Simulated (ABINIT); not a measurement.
## YbSe: phonons with LDA+U

The system is YbSe.

```xyz
2
Lattice="0.0000 2.8376 2.8376 2.8376 0.0000 2.8376 2.8376 2.8376 0.0000" Properties=species:S:1:pos:R:3 pbc="T T T"
Yb    0.0000    0.0000    0.0000
Se    2.8376    2.8376    2.8376
```

The cell isn't the ideal one: cell relaxed at zero pressure by an earlier run.

```
Program                             : ABINIT 10.8.3 (patched build)
Task                                : phonons
Functional                          : LDA
Potentials or basis                 : JTH PAW LDA v2.0
Cutoff                              : 544 eV
k mesh                              : 4 × 4 × 4, with 4 shifts
Occupations                         : fermi-dirac, width 0.05 eV
Spin                                : collinear spin, ferromagnetic start
Starting moments                    : [1.0, 0.0] μB
Hubbard terms                       : Yb f U = 8 eV
Double counting (usepawu)           : 2
Cutoff smearing ecutsm (Ha)         : 0.5
Stop of the response cycle (tolvrs) : 1e-08
Acoustic sum rule (asr)             : 2
Fine-grid cutoff                    : 1088.46 eV
```

```yaml
Pressure: 0.1 GPa
Net_moment: 0.00 μB per cell
Highest_phonon_frequency_at_Γ_LO-TO_splitting_left_out: 169 cm⁻¹
```

Phonon frequencies in cm⁻¹ (negative: imaginary):
```
              q point        frequencies
(0.000, 0.000, 0.000)  0 0 0 169 169 169
```

Wall time 4.4 min on 1 thread of AMD EPYC 9R45 96-Core Processor (Zen 5), with other jobs on the host, peak memory 0.55 GiB.

Caveat: the mesh is coarse for a metal's response. The state reached can hang on the start; a lower one may exist.
